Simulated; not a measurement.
This script for cell relaxations under several functionals of Ge, space group P6_3mc with the Python package of the program (0.2.0) holds a mistake.

Script `run_lattice.py`:
```python
"""Relaxed cell of Ge under several functionals."""

import logging
import sys

import dft as az
import numpy as np

logging.basicConfig(stream=sys.stdout, format="%(name)s: %(message)s")
log = logging.getLogger("dft_job")
log.setLevel(logging.INFO)

def edges_and_angles(cell):
    cell = np.asarray(cell)
    a, b, c = np.linalg.norm(cell, axis=1)
    cosines = cell[1] @ cell[2] / (b * c), cell[0] @ cell[2] / (a * c), cell[0] @ cell[1] / (a * b)
    return (a, b, c, *np.degrees(np.arccos(cosines)))


def main() -> None:
    xtal = (
        az.Lattice.of((4.050405, 0.0, 0.0), (-2.025202, 3.507753, 0.0), (0.0, 0.0, 10.993359))
        .atom("Ge", (0.0, 0.0, 0.977452))
        .atom("Ge", (0.0, 0.0, 0.477452))
        .atom("Ge", (1 / 3, 2 / 3, 0.914848))
        .atom("Ge", (2 / 3, 1 / 3, 0.414848))
    )

    calculation = (
        xtal.calculation()
        .basis(450)
        .kpoints(spacing=0.32)
        .occupations("fermi_dirac", width=0.1)
        .relax(cell=True, max_steps=30, force_tolerance=1e-09)
    )

    levels = [("lda", "none"), ("pbesol", "none"), ("pbesol", "d3bj")]
    log.info("level            a       b       c    alpha   beta  gamma  V/atom  steps")
    for name, dispersion in levels:
        seen = []
        run = calculation.functional(name, dispersion=dispersion).session().plan()
        res = run.execute(on_event=lambda e: seen.append(e) if e["event"] == "relax_step" else None)
        cell = res.lattice.cell_ang
        label = name if dispersion == "none" else f"{name}+{dispersion}"
        print("{:13s} {:7.4f} {:7.4f} {:7.4f} {:6.2f} {:6.2f} {:6.2f}".format(label, *edges_and_angles(cell)), f"{abs(np.linalg.det(cell)) / len(res.lattice.sites):7.3f} {len(seen):5d}")


if __name__ == "__main__":
    main()
```

```console
$ python run_lattice.py
dft_job: level            a       b       c    alpha   beta  gamma  V/atom  steps
Traceback (most recent call last):
  File "run_lattice.py", line 49, in <module>
    main()
    ~~~~^^
  File "run_lattice.py", line 42, in main
    res = run.execute(on_event=lambda e: seen.append(e) if e["event"] == "relax_step" else None)
dft.NonConvergedError: variable-cell relaxation did not converge after 30 steps: max|allowed force component| = 3.44e-7 eV/Å (threshold 1.0e-9), largest principal stress residual = 2.03e-6 GPa on the free part of the cell (threshold 5.0e-2). Raise `relax.max_steps` over both its present limit and 30, loosen the thresholds, or start from a cell closer to the target (`relax.cell.p_target` or `relax.cell.sigma_target`). Where this run's directory can be resumed (`checkpoint.write`), a resume goes on for up to `relax.max_steps` more
The last result that the run could keep is in <dir> where next_state_free_energy_ev on a file's second line is a number, the run has left its state, where lower_state_in_no_save there is true it has gone on to a lower one that no save has, where lower_state_not_kept there is true it has shown a lower one that it does not keep, where withdrawn there is true it has taken that telling back, where relaxation_convergence_pending there is true the relaxation had not been seen to end on it, where checkpoint_pending there is true a resume need not go on from it, and where ended_on there is non_converged, with further_exchange_loops ahead (goes_on_to, as later_telling there has it, where it stands), the run gives no result, that one neither; one whose goes_on_to is unconverged_end is of a structure not shown to be relaxed.
```

What is wrong, and how is it mended?

The fault: force tolerance out of reach. The correction:

```diff
--- before
+++ after
@@ -33,3 +33,3 @@
         .occupations("fermi_dirac", width=0.1)
-        .relax(cell=True, max_steps=30, force_tolerance=1e-09)
+        .relax(cell=True, max_steps=30)
     )
```

With that change:

```console
$ python run_lattice.py
dft_job: level            a       b       c    alpha   beta  gamma  V/atom  steps
lda            3.7617  3.7617  6.1757  90.00  90.00 120.00  18.921    23
pbesol         3.7949  3.7949  6.2237  90.00  90.00 120.00  19.405    20
RunWarning: dispersion: an atom stands within reach of a switch of its C6 between two reference coordination numbers of its element: through that C6 alone, e_disp changes by 0.025 eV or more while [...]
pbesol+d3bj    3.7448  3.7448  6.1645  90.00  90.00 120.00  18.717    17
```
(Warnings from the package without file and line, shortened.)

Notes:
- Dispersion corrections can be off by several per cent in the lattices of metals, and by several GPa in the pressure at a fixed cell.
- The mesh is modest for a metal, so energies can be off by several to tens of meV an atom and pressures by half a GPa or more; differences at equal mesh fare better.
- The cell relaxed to the group P6_3/mmc; tensors and edges are in the axes of the typed cell.
- This isn't the structure that Ge takes at ambient conditions.
- Hardware and time: 4.1 min on 1 thread of Arm Neoverse V2, on a shared host, peak memory 0.47 GiB.
